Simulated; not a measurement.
# Structures of ZnPd: which is lowest?

Plane-wave DFT with scalar-relativistic PAW potentials, cutoff 420 eV, Γ-centred meshes chosen by cell and gap, Gaussian smearing with energies taken to zero width. Every cell was relaxed (cell and atoms) in a run of its own, within the symmetry of its start. Functional: PBEsol.

Relaxed structures (starts from databases or built by putting these elements on another compound's sites):
A. P4/mmm, 2 atoms in the computed cell, a = 2.853 Å, c = 3.366 Å; sites (symmetry × multiplicity) Zn 4/mmm × 1, Pd 4/mmm × 1; start: database
B. Pm-3m, 2 atoms in the computed cell, a = 3.016 Å; sites (symmetry × multiplicity) Zn m-3m × 1, Pd m-3m × 1; start: built

Question: Rank them by energy. Could pressure change the order?

Answer:
```csv
structure,group,E − E(lowest) (meV/atom),V (Å³/atom),gap on mesh (eV)
A,P4/mmm,0.0,13.70,0.00
B,Pm-3m,14.8,13.71,0.00
```

A is lowest, 15 meV/atom under B. The two lowest differ in volume by under 3 %, too little for a first-order estimate of what pressure does to that pair (other pairs aren't weighed here); with rigid cells even 3 % in favour of the higher one would need about 6 GPa. Other structures may lie lower than all of these, and vibrations aren't counted.

Cost: of two timed runs behind this (PBEsol cell relaxation; inputs of 2 atoms), the shorter took 8.2 s of wall time and the longer 53 s, on one thread of Arm Neoverse V2 (where recorded). Some hosts were shared, and the program was a development build.
